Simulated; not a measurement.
Crystal: Te2Mo.

```
CELL_PARAMETERS angstrom
6.33000 0.00000 0.00000
0.00000 3.46900 0.00000
-0.94679 0.00000 13.82762
ATOMIC_POSITIONS crystal
Te 0.94370 0.75000 0.60450
Te 0.05630 0.25000 0.39550
Te 0.90300 0.25000 0.85140
Te 0.09700 0.75000 0.14860
Te 0.41120 0.75000 0.89550
Te 0.58880 0.25000 0.10450
Te 0.44320 0.25000 0.64840
Te 0.55680 0.75000 0.35160
Mo 0.81670 0.75000 0.99260
Mo 0.18330 0.25000 0.00740
Mo 0.68190 0.25000 0.49340
Mo 0.31810 0.75000 0.50660
```

- Program: an electronic-structure code
- Task: relaxation of cell and atoms
- Functional: PBE
- Potentials or basis: built-in PAW
- Cutoff: 420 eV (not typed: the program's choice for these potentials)
- k mesh: 4 × 8 × 2
- Occupations: fermi-dirac, width 0.05 eV
- Spin: no spin polarisation

At the start: volume 25.30 Å³/atom.

Q: How do energy, volume and symmetry change on relaxing?

A: It ends after 14 steps and the volume is 29.11 Å³/atom (+15.0 %); space group P2_1/m (No. 11, to 0.05 Å).

The path:
| step | energy change (eV) | largest force (eV/Å) | volume (Å³) |
| --- | --- | --- | --- |
| 1 | 0.0000 | 0.1785 | 303.64 |
| 2 | -0.1087 | 0.0757 | 318.32 |
| 3 | -0.1301 | 0.0709 | 323.39 |
| 4 | -0.1624 | 0.1136 | 331.06 |
| 5 | -0.1702 | 0.1022 | 339.04 |
| 6 | -0.1721 | 0.0743 | 340.41 |
| 7 | -0.1727 | 0.0583 | 339.57 |
| 8 | -0.1733 | 0.0085 | 339.96 |
| 9 | -0.1834 | 0.0084 | 339.96 |
| 10 | -0.1847 | 0.0170 | 343.77 |
| 11 | -0.1851 | 0.0026 | 344.68 |
| 12 | -0.1852 | 0.0075 | 348.24 |
| 13 | -0.1850 | 0.0032 | 349.30 |
| 14 | -0.1866 | 0.0032 | 349.30 |

Final structure:
```xyz
12
Lattice="6.3810 0.0000 0.1354 0.0000 3.4656 0.0000 -0.6587 0.0000 15.7814" Properties=species:S:1:pos:R:3 pbc="T T T"
Te    5.5752    2.5992    9.4937
Te    0.1471    0.8664    6.4230
Te    5.2609    0.8664   13.8409
Te    0.4614    2.5992    2.0758
Te    2.1179    2.5992   14.3626
Te    3.6044    0.8664    1.5542
Te    2.3116    0.8664   10.0126
Te    3.4107    2.5992    5.9042
Mo    4.5670    2.5992   15.8009
Mo    1.1553    0.8664    0.1158
Mo    4.0204    0.8664    7.8919
Mo    1.7019    2.5992    8.0248
```

Caveat: the volume moved by over 15 %; the plane-wave basis is chosen anew once the cell has moved, so the energies of steps on either side of that aren't comparable; this functional lacks dispersion, which binds the layers, so the pressure and a relaxed spacing across them are unreliable, and here the layers came unbound; the volume moved by +15 % from the deposited cell, more than functionals usually miss.

Time and hardware: the PBE cell relaxation behind this (12 atoms in its input) took 6.9 min (wall time) on 4 threads of Intel Xeon at 2.5 GHz (Skylake/Cascade Lake), with a peak memory of 1.6 GiB. The command was `dft run input.yaml --threads 4 --pin off --max-ram 11264MiB --backend cpu --events-out ev --progress --plain --runs-dir out`. The host was shared with other jobs. The program was a development build.
